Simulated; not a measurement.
**From a trial cell to the properties of LaAs₂**

Method: r²SCAN, scalar-relativistic; no spin polarisation; PAW, 500 eV, Γ-centred 6×4×4 mesh, 0.05 eV Gaussian smearing. The datasets are the program's generated set soft_2.

The chain of runs began from a structure of the Materials Project database, expanded in volume; all values here are this work's own. Such entries can be computed or ordered models and not known phases.

The first cell:

```
CELL_PARAMETERS angstrom
4.26010 0.00000 0.00000
0.00000 6.98209 0.00000
-3.07391 0.00000 10.27757
ATOMIC_POSITIONS crystal
As 0.46652 0.35042 0.16958
As 0.53348 0.85042 0.33042
As 0.53348 0.64958 0.83042
As 0.46652 0.14958 0.66958
As 0.28461 0.62314 0.45118
As 0.71539 0.12314 0.04882
As 0.71539 0.37686 0.54882
As 0.28461 0.87686 0.95118
La 0.91156 0.68599 0.13956
La 0.08844 0.18599 0.36044
La 0.08844 0.31401 0.86044
La 0.91156 0.81401 0.63956
```

The steps in volume:

```tsv
run	level	k-mesh	kind	V (Å³/atom)	P (GPa)	E − E(final) (meV/atom)	gap on the mesh (eV)
1	PBE, 420 eV	6×4×2	cell and atoms relaxed	25.45	0.0	–	0.15
2	r²SCAN	6×4×4	shape and atoms relaxed, volume fixed	25.45	0.0	0.0	0.33
3	r²SCAN	6×4×4	shape and atoms relaxed, volume fixed	25.55	-0.2	0.1	0.33
4	r²SCAN	6×4×4	shape and atoms relaxed, volume fixed	25.47	0.0	0.0	0.32
```

Cell and atoms are those of this level's equilibrium.

The final structure (symmetry read at 0.01 Å). It takes space group P2_1/c (No. 14, monoclinic). Conventional cell: a = 4.260 Å, b = 6.979 Å, c = 10.725 Å, α = 90.00°, β = 106.58°, γ = 90.00°. As (site symmetry 1) is surrounded by 1 As at 2.47 Å. Around As (site symmetry 1) lie 2 As at 2.47 to 2.51 Å. La (site symmetry 1) has 9 As at 3.07 to 3.29 Å as nearest neighbours. (Neighbours are counted to 15 % beyond the shortest distance.)

- At the final geometry the gap, band path included, is 0.32 eV.
- The equation of state gives B0 = 65 GPa and B0′ = 4.4.
- The runs in the table took roughly 50 core-minutes.

Spin–orbit coupling, which matters for such heavy elements, is left out.
